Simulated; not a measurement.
ScCuO$_{2}$, a database entry at a rescaled volume

```
Cu Sc O
1.0
     3.20017    0.00000    0.00000
    -1.60014    2.77152    0.00000
     0.00000    0.00000   11.35116
Cu Sc O
2 2 4
Direct
  0.33330 0.66670 0.25000
  0.66660 0.33330 0.75000
  0.00000 0.00000 0.00000
  0.00000 0.00000 0.50000
  0.33330 0.66670 0.08943
  0.66660 0.33330 0.58943
  0.33330 0.66670 0.41057
  0.66670 0.33340 0.91057
```

The numbers come from plane-wave PAW DFT: PBE, with U_eff = 6.4 eV on Cu d (all-electron-ortho-atomic projectors), collinear spin, 420 eV, 8×8×2 Γ-centred k points, fermi-dirac occupations (width 0.1 eV). Nothing was relaxed.

The state carries no moments; the state need not be the lowest.

(1) Describe some of the short contacts.

(2) What does the stress say?

(3) What is the character of the valence top and the conduction bottom?

(4) Where is the largest force?

(5) Is there a gap, and of what kind?

(6) How is the charge shared?

Origin: a database entry at a rescaled volume. Caveats: the input typed no starting moments.

Answers

(1) Cu–O at 1.82 Å: least valence density 0.87 e/Å³ and ELF 0.23 there. Sc–O at 2.11 Å: least valence density 0.50 e/Å³ and ELF 0.16 there. These are pseudo-fields; inside the PAW spheres they differ from the all-electron ones.

(2) The pressure is 6.8 GPa (compression positive), so with the atoms held at these fractions the cell would first expand. The principal stresses 4.3, 4.3, 11.7 GPa differ, so its shape would change too.

(3) Within 0.7 eV of the edges, the states project mainly on O p (47 %) and Cu d (41 %) below the gap and on Sc d (48 %) and Cu s (18 %) above it.

(4) The largest is on O8 (and as large on other atoms): 0.51 eV/Å, components (0.00, 0.00, 0.51). It makes 180° with the line to a nearest neighbour, Cu2 at 1.82 Å, pointing away from it.

(5) The gap is 3.39 eV, indirect or between spins (the least direct gap found is 3.44 eV). A semilocal functional usually gives too small a gap.

(6) Bader charges in e: Sc +2.03, Cu +0.52, O -1.28. In the mean Sc gives up most and O takes most.

Timing: the run behind this (8 atoms in its input) took 2.1 min of wall time on one thread (processor not recorded). The program was a development build.
